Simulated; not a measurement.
What a strained In₂O₃ layer does to its nuclei

Cell: a structure deposited in the COD, ions relaxed with PBE at fixed cell.

```
CELL_PARAMETERS angstrom
2.74350 1.58396 4.83667
-2.74350 1.58396 4.83667
0.00000 -3.16792 4.83667
ATOMIC_POSITIONS crystal
In 0.35792 0.35792 0.35792
In 0.14208 0.14208 0.14208
In 0.64208 0.64208 0.64208
In 0.85792 0.85792 0.85792
O 0.54592 0.95408 0.25000
O 0.25000 0.54592 0.95408
O 0.95408 0.25000 0.54592
O 0.45408 0.04592 0.75000
O 0.75000 0.45408 0.04592
O 0.04592 0.75000 0.45408
```

Atoms are numbered from 1 in the order listed; like atoms form one site, named after its first atom.

Level of theory: DFT, PBE, plane waves and PAW, scalar-relativistic, 420 eV cutoff, Γ-centred 7×7×7 k-points, Fermi–Dirac smearing 0.02 eV.

The cell is stretched along z (the third Cartesian axis of the run's cell), x and y held, and the ions relax again each time.

```
strain along z (%)  In: V along z (10²¹ V/m²)  O: V along z (10²¹ V/m²)
                -3                       6.39                     -2.23
                -2                       5.84                     -2.02
                -1                          ?                         ?
                 0                       4.81                     -1.58
                +1                       4.27                     -1.35
                +2                       3.77                     -1.13
                +3                       3.29                     -0.90
```

(1) Estimate the row at -1 % from the others.

Answers

(1) In: 5.34; O: -1.80. Worked for In: a straight line through the other 6 rows has a slope of -0.517 × 10²¹ V/m² per per cent of strain and gives 5.33 at -1 %, against 5.34 from the run, so the response is nearly linear here. For ¹¹⁵In that is −9.6 MHz of C_Q per per cent. Worked for O: a straight line through the other 6 rows has a slope of 0.222 × 10²¹ V/m² per per cent of strain and gives -1.79 at -1 %, against -1.80 from the run, so the response is nearly linear here.

At this cell the PBE pressure is 8 GPa, so with PBE the cell would grow if it were relaxed. Without spin–orbit coupling (the program notes it for In) the gradients can shift by some per cent, and by up to a factor of two, as the program warns.

Run times: 7 timed runs behind this (inputs of 10 atoms) took 12 to 20 s of wall time each (median 15 s), on 4 threads of Arm Neoverse V2. Launch command: `dft run input.yaml --threads 4 --pin off --max-ram 8192MiB --backend cpu --events-out ev --progress --plain --runs-dir out`. The hosts were shared, so the times are rough. The program was a development build.
